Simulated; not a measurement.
**Magnetic orders of CaVO$_{3}$**

These are results of DFT r2SCAN, scalar-relativistic, plane waves, PAW, not measurements.

```yaml
crystal:
  lattice:
    - [3.83041, 0.00000, 0.00000]
    - [0.00000, 3.83041, 0.00000]
    - [0.00000, 0.00000, 3.83041]
  atoms:
    - { symbol: Ca, position: [0.00000, 0.00000, 0.00000] }
    - { symbol: V, position: [0.50000, 0.50000, 0.50000] }
    - { symbol: O, position: [0.50000, 0.50000, 0.00000] }
    - { symbol: O, position: [0.50000, 0.00000, 0.50000] }
    - { symbol: O, position: [0.00000, 0.50000, 0.50000] }
```

* plane-wave cutoff: 500 eV
* Γ-centred k-mesh: 10×10×10
* occupation rule: Gaussian smearing, 0.1 eV
* list of starting moments (μB, in atom order): 0 2 0 0 0
* check for lower electronic states after the SCF: off

All runs keep this geometry, which isn't relaxed for the lowest state (largest force there 0.000 eV/Å, pressure -7.4 GPa) and needn't be a stable compound; relaxing each order would shift the differences by some 8 meV/atom, going by the pressures and a bulk modulus of about 150 GPa. No Hubbard U is used, and semilocal functionals often make open-shell oxides metallic. r2SCAN tends to overstate moments in metals, so a weak moment here may be absent in the real material. Site moments are spin moments in atom-centred spheres that scale with the neighbour distance. The states are those that the runs reached from these starts; a lower one can exist. No antiferromagnetic start is among these.

Question: Order the starts by the energy of the state that they reach, lowest first.
A. ferromagnetic
B. no spin

Answer: A (0.00 meV/atom), B (12.4 meV/atom).

```
        start ends energy above lowest (meV/atom) site moments (μB) gap on mesh (eV) P (GPa)
      no spin non-magnetic                            12.4     none over 0.05             metal     -9.3
ferromagnetic ferromagnetic                            0.00            V +0.81             metal     -7.4
```

Symmetry holds off the tilts and polar distortions that many cubic perovskites undergo.

Cost: 2 runs of about 1.1 core-minutes in all, on Arm Neoverse V1 (shared hosts).